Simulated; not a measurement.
# Al2Ru: freezing in a mode

This session takes Al2Ru and sets out to trace the energy along mode 7.

Method: DFT PBEsol, scalar-relativistic, plane waves, PAW.

4 further runs of the same task are left out: 1 that didn't finish, 3 set aside as unsound or not needed.

**1. Starting point**

The structure is tetragonal, space group I4/mmm (No. 139). The conventional cell has a = 3.121 Å, b = 3.121 Å, c = 8.423 Å, α = 90.00°, β = 90.00°, γ = 90.00°. Around Al (site symmetry 4mm) lie 5 Ru at 2.58 to 2.87 Å and 5 Al at 2.68 to 2.69 Å. Around Ru (site symmetry 4/mmm) lie 10 Al at 2.58 to 2.87 Å.

Coordinates:

```
CELL_PARAMETERS angstrom
-1.56068 1.56068 4.21155
1.56068 -1.56068 4.21155
1.56068 1.56068 -4.21155
ATOMIC_POSITIONS crystal
Al 0.65908 0.65908 0.00000
Al 0.34092 0.34092 0.00000
Ru 0.00000 0.00000 0.00000
```

It goes back to an entry of the Materials Project, which need not be the stable form.

This cell was relaxed beforehand with the same method: volume 13.68 Å³/atom, gap on the mesh none (metal).

**2. The reference cell**

The reference gives a free energy of -6867.5740 eV, pressure 0.00 GPa, largest force 0.003 eV/Å and gap on the mesh none (metal). It was computed beforehand with the settings of the runs below.

**3. Next: freezing in a mode**

Mode 7 of the phonon run on this cell, counted from the lowest, is frozen in: each atom moves by x times its row below, so x is the largest displacement.

```
atom      ux      uy     uz
 Al1   0.707   0.707  0.000
 Al2  -0.707  -0.707  0.000
 Ru3   0.000   0.000  0.000
```

**4. Point x = -0.120 Å**

input.yaml reads:

```yaml
crystal:
  lattice:
    - [-1.560678882, 1.560678882, 4.2115520738]
    - [1.560678882, -1.560678882, 4.2115520738]
    - [1.560678882, 1.560678882, -4.2115520738]
  atoms:
    - { symbol: Al, position: [0.631891498, 0.631891498, -0.0543691689] }
    - { symbol: Al, position: [0.368108502, 0.368108502, 0.0543691689] }
    - { symbol: Ru, position: [0.0, 0.0, 0.0] }
basis:
  ecutwfc: 420
kpoints:
  mp_grid: { grid: [22, 22, 22] }
hamiltonian:
  xc: pbesol
scf:
  occupations: { method: gaussian, width: 0.15 }
output:
  forces: true
  stress: true
  eigenvalues: true
```

Run with:

```console
$ dft run input.yaml --threads 2 --pin off --max-ram 5120MiB --backend cpu --events-out ev --progress --plain --runs-dir out
```

The log of the run, shortened:

```text
Warning: RAYON_NUM_THREADS=2 ignored (pool sized by the plan → 2); use --threads N
[...]
Pseudopotentials: kind: paw
Pseudopotential: Al, paw, valence charge 3, recommended cutoff 420 eV (normal), Al.paw
Pseudopotential: Ru, paw, valence charge 16, recommended cutoff 420 eV (normal), Ru.paw
Functional definition: PBEsol
[...]
Crystal: 3 atoms, lattice volume = 41.033 Å³
Basis set: ecut = 420 eV, 795 PW (Γ), FFT grids on a1+a3, a2+a3, a3, exchange–correlation on 48×48×64 points (8 copies of the dense FFT grid, shifted against one another)
Bands: 15, of which v1, the nominal top of the filled ones, is band 11 counted from 1 (10 counted from 0)
Symmetry: 4 space group operations
Space group: C2/m (ITA 12), of the structure as read, at distance tolerance 3.4e-5 Å
k-points: 2796 of 10648
[...]
SCF iter   1: F=—  HF=-6867.419408 eV  |F-HF|=—  |Δ(HF+E_count)|=         —  Δρ=8.01e-3  dr2=3.28e-2  ethr=1.77e-3  ⟨swp⟩=5.1  Hψ=224186  notcnv=0
[...]
SCF iter   6: F=-6867.413227 eV  HF=-6867.413227 eV  |F-HF|=6.00e-9  |Δ(HF+E_count)|=   1.02e-7  Δρ=6.13e-6  dr2=1.22e-8  ethr=4.55e-10  ⟨swp⟩=5.0  Hψ=185396  notcnv=0
[...]
SCF converged after 6 iterations
Free energy (F): -6867.413227 eV
[...]
E sigma→0 (E₀):  -6867.411730 eV
Entropy (-TS):   -0.002993 eV (-0.998 meV/atom)
Fermi energy:    14.028730 eV
[...]
--- Forces (eV/Å), atoms counted from 1 ---
  atom   1  Al     0.97241947     0.97241947    -0.18618869
  atom   2  Al    -0.97241947    -0.97241947     0.18618869
  atom   3  Ru    -0.00000000    -0.00000000     0.00000000
[...]
--- Stress (GPa, compression-positive) ---
        1.488947       2.114880      -0.258539
        2.114880       1.488947      -0.258539
       -0.258538      -0.258538       1.825677
  P = ⅓ Tr σ = 1.6012 GPa (16.012 kbar)
--- Band table (eV; the first three rows and the last of 2796) ---
  k-point 0: bands = ["-58.4657", "-28.5551", "-28.5065", "-28.4034", "3.1133", "8.6000", "10.1876", "11.9904", "12.0451", "12.0916", "13.1129", "16.4507", "18.6426", "20.0928", "20.1633"]
[...]
```

Run time: 29 s. Hardware: 2 threads of Intel Xeon Platinum 8488C (Sapphire Rapids), shared host; peak memory 1.6 GiB.

**5. Point x = 0.090 Å**

input.yaml: that of step 4 with these lines changed.

```diff
@@ -6,4 +6,4 @@
   atoms:
-    - { symbol: Al, position: [0.631891498, 0.631891498, -0.0543691689] }
-    - { symbol: Al, position: [0.368108502, 0.368108502, 0.0543691689] }
+    - { symbol: Al, position: [0.6794645208, 0.6794645208, 0.0407768767] }
+    - { symbol: Al, position: [0.3205354792, 0.3205354792, -0.0407768767] }
     - { symbol: Ru, position: [0.0, 0.0, 0.0] }
```

Run with:

```console
$ dft run input.yaml --threads 2 --pin off --max-ram 5120MiB --backend cpu --events-out ev --progress --plain --runs-dir out
```

The log of the run, shortened:

```text
[...]
SCF converged after 6 iterations
Free energy (F): -6867.484624 eV
[...]
E sigma→0 (E₀):  -6867.483119 eV
Entropy (-TS):   -0.003009 eV (-1.003 meV/atom)
Fermi energy:    14.029783 eV
[...]
--- Forces (eV/Å), atoms counted from 1 ---
  atom   1  Al    -0.71308410    -0.71308410    -0.10417578
  atom   2  Al     0.71308410     0.71308410     0.10417578
  atom   3  Ru     0.00000000     0.00000000     0.00000000
[...]
--- Stress (GPa, compression-positive) ---
        0.852487       1.195353       0.158780
        1.195353       0.852487       0.158780
        0.158780       0.158780       0.988900
  P = ⅓ Tr σ = 0.8980 GPa (8.980 kbar)
--- Band table (eV; the first three rows and the last of 2796) ---
  k-point 0: bands = ["-58.4669", "-28.5398", "-28.5096", "-28.4152", "3.1168", "8.6034", "10.1951", "12.0141", "12.0455", "12.0934", "13.0993", "16.4597", "18.6638", "20.1104", "20.1498"]
[...]
```

Run time: 29 s. Hardware: 2 threads of Intel Xeon Platinum 8488C (Sapphire Rapids), shared host; peak memory 1.6 GiB.

**6. At x = -0.060 Å**

input.yaml: that of step 5 with these lines changed.

```diff
@@ -6,4 +6,4 @@
   atoms:
-    - { symbol: Al, position: [0.6794645208, 0.6794645208, 0.0407768767] }
-    - { symbol: Al, position: [0.3205354792, 0.3205354792, -0.0407768767] }
+    - { symbol: Al, position: [0.6454837903, 0.6454837903, -0.0271845845] }
+    - { symbol: Al, position: [0.3545162097, 0.3545162097, 0.0271845845] }
     - { symbol: Ru, position: [0.0, 0.0, 0.0] }
```

Run with:

```console
$ dft run input.yaml --threads 2 --pin off --max-ram 5120MiB --backend cpu --events-out ev --progress --plain --runs-dir out
```

The log of the run, shortened:

```text
[...]
SCF converged after 6 iterations
Free energy (F): -6867.534633 eV
[...]
E sigma→0 (E₀):  -6867.533125 eV
Entropy (-TS):   -0.003017 eV (-1.006 meV/atom)
Fermi energy:    14.030339 eV
[...]
--- Forces (eV/Å), atoms counted from 1 ---
  atom   1  Al     0.46759059     0.46759059    -0.04721419
  atom   2  Al    -0.46759059    -0.46759059     0.04721419
  atom   3  Ru    -0.00000000    -0.00000000     0.00000000
[...]
--- Stress (GPa, compression-positive) ---
        0.394828       0.533082      -0.088851
        0.533082       0.394828      -0.088851
       -0.088851      -0.088851       0.408577
  P = ⅓ Tr σ = 0.3994 GPa (3.994 kbar)
--- Band table (eV; the first three rows and the last of 2796) ---
  k-point 0: bands = ["-58.4677", "-28.5267", "-28.5119", "-28.4259", "3.1193", "8.6058", "10.2004", "12.0315", "12.0457", "12.0947", "13.0890", "16.4660", "18.6790", "20.1227", "20.1401"]
[...]
```

Wall time 29 s (2 threads of Intel Xeon Platinum 8488C (Sapphire Rapids), shared host); peak memory 1.6 GiB.

**7. At x = 0.030 Å**

input.yaml: that of step 6 with these lines changed.

```diff
@@ -6,4 +6,4 @@
   atoms:
-    - { symbol: Al, position: [0.6454837903, 0.6454837903, -0.0271845845] }
-    - { symbol: Al, position: [0.3545162097, 0.3545162097, 0.0271845845] }
+    - { symbol: Al, position: [0.6658722286, 0.6658722286, 0.0135922922] }
+    - { symbol: Al, position: [0.3341277714, 0.3341277714, -0.0135922922] }
     - { symbol: Ru, position: [0.0, 0.0, 0.0] }
```

Run with:

```console
$ dft run input.yaml --threads 2 --pin off --max-ram 5120MiB --backend cpu --events-out ev --progress --plain --runs-dir out
```

The log of the run, shortened:

```text
[...]
SCF converged after 6 iterations
Free energy (F): -6867.564241 eV
[...]
E sigma→0 (E₀):  -6867.562731 eV
Entropy (-TS):   -0.003020 eV (-1.007 meV/atom)
Fermi energy:    14.030575 eV
[...]
--- Forces (eV/Å), atoms counted from 1 ---
  atom   1  Al    -0.23144157    -0.23144157    -0.01368739
  atom   2  Al     0.23144157     0.23144157     0.01368739
  atom   3  Ru    -0.00000000    -0.00000000     0.00000000
[...]
--- Stress (GPa, compression-positive) ---
        0.119012       0.133542       0.039267
        0.133542       0.119012       0.039267
        0.039266       0.039266       0.067373
  P = ⅓ Tr σ = 0.1018 GPa (1.018 kbar)
--- Band table (eV; the first three rows and the last of 2796) ---
  k-point 0: bands = ["-58.4683", "-28.5173", "-28.5133", "-28.4340", "3.1208", "8.6073", "10.2036", "12.0422", "12.0458", "12.0955", "13.0826", "16.4698", "18.6882", "20.1300", "20.1343"]
[...]
```

Wall time 29 s (2 threads of Intel Xeon Platinum 8488C (Sapphire Rapids), shared host); peak memory 1.6 GiB.

**8. Point x = 0.105 Å**

input.yaml: that of step 7 with these lines changed.

```diff
@@ -6,4 +6,4 @@
   atoms:
-    - { symbol: Al, position: [0.6658722286, 0.6658722286, 0.0135922922] }
-    - { symbol: Al, position: [0.3341277714, 0.3341277714, -0.0135922922] }
+    - { symbol: Al, position: [0.6828625939, 0.6828625939, 0.0475730228] }
+    - { symbol: Al, position: [0.3171374061, 0.3171374061, -0.0475730228] }
     - { symbol: Ru, position: [0.0, 0.0, 0.0] }
```

Run with:

```console
$ dft run input.yaml --threads 2 --pin off --max-ram 5120MiB --backend cpu --events-out ev --progress --plain --runs-dir out
```

The log of the run, shortened:

```text
[...]
SCF converged after 6 iterations
Free energy (F): -6867.451675 eV
[...]
E sigma→0 (E₀):  -6867.450174 eV
Entropy (-TS):   -0.003002 eV (-1.001 meV/atom)
Fermi energy:    14.029329 eV
[...]
--- Forces (eV/Å), atoms counted from 1 ---
  atom   1  Al    -0.84074776    -0.84074776    -0.14192410
  atom   2  Al     0.84074776     0.84074776     0.14192410
  atom   3  Ru     0.00000000     0.00000000     0.00000000
[...]
--- Stress (GPa, compression-positive) ---
        1.148606       1.623390       0.204366
        1.623390       1.148606       0.204366
        0.204365       0.204365       1.373880
  P = ⅓ Tr σ = 1.2237 GPa (12.237 kbar)
--- Band table (eV; the first three rows and the last of 2796) ---
  k-point 0: bands = ["-58.4663", "-28.5472", "-28.5081", "-28.4094", "3.1151", "8.6018", "10.1916", "12.0030", "12.0453", "12.0926", "13.1057", "16.4555", "18.6539", "20.1023", "20.1561"]
[...]
```

Wall time 30 s (2 threads of Intel Xeon Platinum 8488C (Sapphire Rapids), shared host); peak memory 1.6 GiB.

**9. x = 0.075 Å**

input.yaml: that of step 8 with these lines changed.

```diff
@@ -6,4 +6,4 @@
   atoms:
-    - { symbol: Al, position: [0.6828625939, 0.6828625939, 0.0475730228] }
-    - { symbol: Al, position: [0.3171374061, 0.3171374061, -0.0475730228] }
+    - { symbol: Al, position: [0.6760664478, 0.6760664478, 0.0339807306] }
+    - { symbol: Al, position: [0.3239335522, 0.3239335522, -0.0339807306] }
     - { symbol: Ru, position: [0.0, 0.0, 0.0] }
```

Run with:

```console
$ dft run input.yaml --threads 2 --pin off --max-ram 5120MiB --backend cpu --events-out ev --progress --plain --runs-dir out
```

The log of the run, shortened:

```text
Warning: RAYON_NUM_THREADS=2 ignored (pool sized by the plan → 2); use --threads N
[...]
Pseudopotentials: kind: paw
Pseudopotential: Al, paw, valence charge 3, recommended cutoff 420 eV (normal), Al.paw
Pseudopotential: Ru, paw, valence charge 16, recommended cutoff 420 eV (normal), Ru.paw
Functional definition: PBEsol
[...]
Crystal: 3 atoms, lattice volume = 41.033 Å³
Basis set: ecut = 420 eV, 795 PW (Γ), FFT grids on a1+a3, a2+a3, a3, exchange–correlation on 48×48×64 points (8 copies of the dense FFT grid, shifted against one another)
Bands: 15, of which v1, the nominal top of the filled ones, is band 11 counted from 1 (10 counted from 0)
Symmetry: 4 space group operations
Space group: C2/m (ITA 12), of the structure as read, at distance tolerance 3.4e-5 Å
k-points: 2796 of 10648
[...]
SCF iter   1: F=—  HF=-6867.518869 eV  |F-HF|=—  |Δ(HF+E_count)|=         —  Δρ=8.24e-3  dr2=3.54e-2  ethr=1.77e-3  ⟨swp⟩=5.1  Hψ=223285  notcnv=0
[...]
SCF iter   6: F=-6867.512231 eV  HF=-6867.512231 eV  |F-HF|=5.82e-9  |Δ(HF+E_count)|=   1.12e-7  Δρ=6.33e-6  dr2=1.26e-8  ethr=4.55e-10  ⟨swp⟩=5.0  Hψ=188351  notcnv=0
[...]
SCF converged after 6 iterations
Free energy (F): -6867.512231 eV
[...]
E sigma→0 (E₀):  -6867.510724 eV
Entropy (-TS):   -0.003014 eV (-1.005 meV/atom)
Fermi energy:    14.030112 eV
[...]
--- Forces (eV/Å), atoms counted from 1 ---
  atom   1  Al    -0.58888422    -0.58888422    -0.07268041
  atom   2  Al     0.58888422     0.58888422     0.07268041
  atom   3  Ru     0.00000000     0.00000000     0.00000000
[...]
--- Stress (GPa, compression-positive) ---
        0.601088       0.831666       0.120664
        0.831666       0.601088       0.120664
        0.120664       0.120664       0.667930
  P = ⅓ Tr σ = 0.6234 GPa (6.234 kbar)
--- Band table (eV; the first three rows and the last of 2796) ---
  k-point 0: bands = ["-58.4673", "-28.5329", "-28.5109", "-28.4208", "3.1182", "8.6047", "10.1980", "12.0236", "12.0456", "12.0941", "13.0937", "16.4632", "18.6722", "20.1172", "20.1445"]
[...]
```

Wall time 32 s (2 threads of Intel Xeon Platinum 8488C (Sapphire Rapids), shared host); peak memory 1.6 GiB.

**10. At x = 0.045 Å**

input.yaml: that of step 9 with these lines changed.

```diff
@@ -6,4 +6,4 @@
   atoms:
-    - { symbol: Al, position: [0.6760664478, 0.6760664478, 0.0339807306] }
-    - { symbol: Al, position: [0.3239335522, 0.3239335522, -0.0339807306] }
+    - { symbol: Al, position: [0.6692703017, 0.6692703017, 0.0203884383] }
+    - { symbol: Al, position: [0.3307296983, 0.3307296983, -0.0203884383] }
     - { symbol: Ru, position: [0.0, 0.0, 0.0] }
```

Run with:

```console
$ dft run input.yaml --threads 2 --pin off --max-ram 5120MiB --backend cpu --events-out ev --progress --plain --runs-dir out
```

The log of the run, shortened:

```text
Warning: RAYON_NUM_THREADS=2 ignored (pool sized by the plan → 2); use --threads N
[...]
Pseudopotentials: kind: paw
Pseudopotential: Al, paw, valence charge 3, recommended cutoff 420 eV (normal), Al.paw
Pseudopotential: Ru, paw, valence charge 16, recommended cutoff 420 eV (normal), Ru.paw
Functional definition: PBEsol
[...]
Crystal: 3 atoms, lattice volume = 41.033 Å³
Basis set: ecut = 420 eV, 795 PW (Γ), FFT grids on a1+a3, a2+a3, a3, exchange–correlation on 48×48×64 points (8 copies of the dense FFT grid, shifted against one another)
Bands: 15, of which v1, the nominal top of the filled ones, is band 11 counted from 1 (10 counted from 0)
Symmetry: 4 space group operations
Space group: C2/m (ITA 12), of the structure as read, at distance tolerance 3.4e-5 Å
k-points: 2796 of 10648
[...]
SCF iter   1: F=—  HF=-6867.558790 eV  |F-HF|=—  |Δ(HF+E_count)|=         —  Δρ=8.34e-3  dr2=3.65e-2  ethr=1.77e-3  ⟨swp⟩=5.1  Hψ=223226  notcnv=0
[...]
SCF iter   6: F=-6867.551941 eV  HF=-6867.551941 eV  |F-HF|=5.32e-9  |Δ(HF+E_count)|=   1.13e-7  Δρ=6.30e-6  dr2=1.21e-8  ethr=4.55e-10  ⟨swp⟩=5.0  Hψ=188947  notcnv=0
[...]
SCF converged after 6 iterations
Free energy (F): -6867.551941 eV
[...]
E sigma→0 (E₀):  -6867.550431 eV
Entropy (-TS):   -0.003019 eV (-1.006 meV/atom)
Fermi energy:    14.030486 eV
[...]
--- Forces (eV/Å), atoms counted from 1 ---
  atom   1  Al    -0.34863547    -0.34863547    -0.02759818
  atom   2  Al     0.34863547     0.34863547     0.02759818
  atom   3  Ru    -0.00000000    -0.00000000     0.00000000
[...]
--- Stress (GPa, compression-positive) ---
        0.234046       0.300215       0.062132
        0.300215       0.234046       0.062132
        0.062132       0.062132       0.208908
  P = ⅓ Tr σ = 0.2257 GPa (2.257 kbar)
--- Band table (eV; the first three rows and the last of 2796) ---
  k-point 0: bands = ["-58.4680", "-28.5215", "-28.5127", "-28.4304", "3.1202", "8.6067", "10.2023", "12.0377", "12.0457", "12.0951", "13.0853", "16.4683", "18.6844", "20.1270", "20.1367"]
[...]
```

Wall time 29 s (2 threads of Intel Xeon Platinum 8488C (Sapphire Rapids), shared host); peak memory 1.6 GiB.

**11. At x = 0.015 Å**

input.yaml: that of step 10 with these lines changed.

```diff
@@ -6,4 +6,4 @@
   atoms:
-    - { symbol: Al, position: [0.6692703017, 0.6692703017, 0.0203884383] }
-    - { symbol: Al, position: [0.3307296983, 0.3307296983, -0.0203884383] }
+    - { symbol: Al, position: [0.6624741556, 0.6624741556, 0.0067961461] }
+    - { symbol: Al, position: [0.3375258444, 0.3375258444, -0.0067961461] }
     - { symbol: Ru, position: [0.0, 0.0, 0.0] }
```

Run with:

```console
$ dft run input.yaml --threads 2 --pin off --max-ram 5120MiB --backend cpu --events-out ev --progress --plain --runs-dir out
```

The log of the run, shortened:

```text
Warning: RAYON_NUM_THREADS=2 ignored (pool sized by the plan → 2); use --threads N
[...]
Pseudopotentials: kind: paw
Pseudopotential: Al, paw, valence charge 3, recommended cutoff 420 eV (normal), Al.paw
Pseudopotential: Ru, paw, valence charge 16, recommended cutoff 420 eV (normal), Ru.paw
Functional definition: PBEsol
[...]
Crystal: 3 atoms, lattice volume = 41.033 Å³
Basis set: ecut = 420 eV, 795 PW (Γ), FFT grids on a1+a3, a2+a3, a3, exchange–correlation on 48×48×64 points (8 copies of the dense FFT grid, shifted against one another)
Bands: 15, of which v1, the nominal top of the filled ones, is band 11 counted from 1 (10 counted from 0)
Symmetry: 4 space group operations
Space group: C2/m (ITA 12), of the structure as read, at distance tolerance 3.4e-5 Å
k-points: 2796 of 10648
[...]
SCF iter   1: F=—  HF=-6867.578552 eV  |F-HF|=—  |Δ(HF+E_count)|=         —  Δρ=8.40e-3  dr2=3.71e-2  ethr=1.77e-3  ⟨swp⟩=5.1  Hψ=222955  notcnv=0
[...]
SCF iter   6: F=-6867.571596 eV  HF=-6867.571596 eV  |F-HF|=5.12e-9  |Δ(HF+E_count)|=   1.15e-7  Δρ=6.29e-6  dr2=1.19e-8  ethr=4.55e-10  ⟨swp⟩=5.0  Hψ=188888  notcnv=0
[...]
SCF converged after 6 iterations
Free energy (F): -6867.571596 eV
[...]
E sigma→0 (E₀):  -6867.570086 eV
Entropy (-TS):   -0.003021 eV (-1.007 meV/atom)
Fermi energy:    14.030621 eV
[...]
--- Forces (eV/Å), atoms counted from 1 ---
  atom   1  Al    -0.11542563    -0.11542563    -0.00538143
  atom   2  Al     0.11542563     0.11542563     0.00538143
  atom   3  Ru    -0.00000000    -0.00000000     0.00000000
[...]
--- Stress (GPa, compression-positive) ---
        0.049914       0.033402       0.018985
        0.033402       0.049914       0.018985
        0.018985       0.018985      -0.017111
  P = ⅓ Tr σ = 0.0276 GPa (0.276 kbar)
--- Band table (eV; the first three rows and the last of 2796) ---
  k-point 0: bands = ["-58.4684", "-28.5147", "-28.5137", "-28.4363", "3.1212", "8.6077", "10.2044", "12.0449", "12.0458", "12.0957", "13.0810", "16.4708", "18.6905", "20.1318", "20.1328"]
[...]
```

Run time: 31 s. Hardware: 2 threads of Intel Xeon Platinum 8488C (Sapphire Rapids), shared host; peak memory 1.6 GiB.

**12. The scan collected**

All points in order; energies are free energies above the reference cell:

```
 x (Å)  ΔE (meV/cell)  force along the mode (eV/Å)  pressure (GPa)
-0.120          160.8                        2.750             1.6
-0.060           39.4                        1.323             0.4
 0.000            0.0                        0.000             0.0
 0.015            2.4                       -0.326             0.0
 0.030            9.8                       -0.655             0.1
 0.045           22.1                       -0.986             0.2
 0.075           61.8                       -1.666             0.6
 0.090           89.4                       -2.017             0.9
 0.105          122.4                       -2.378             1.2
```

Not run, since symmetry makes them alike: 0.120 repeats -0.120, -0.090 repeats 0.090, 0.060 repeats -0.060, -0.030 repeats 0.030. Energy, pressure and gap are the same there.

**13. What came out**

| quantity | value |
| --- | --- |
| harmonic wavenumber of the mode | 331 cm⁻¹ |
| the same from the force at an amplitude of 0.015 Å | 331 cm⁻¹ |

In words: The force at the smallest amplitude gives 331 cm⁻¹ against 331 cm⁻¹ from the phonon run, so the curve is close to a parabola there. No sampled point lies below the undisturbed cell.
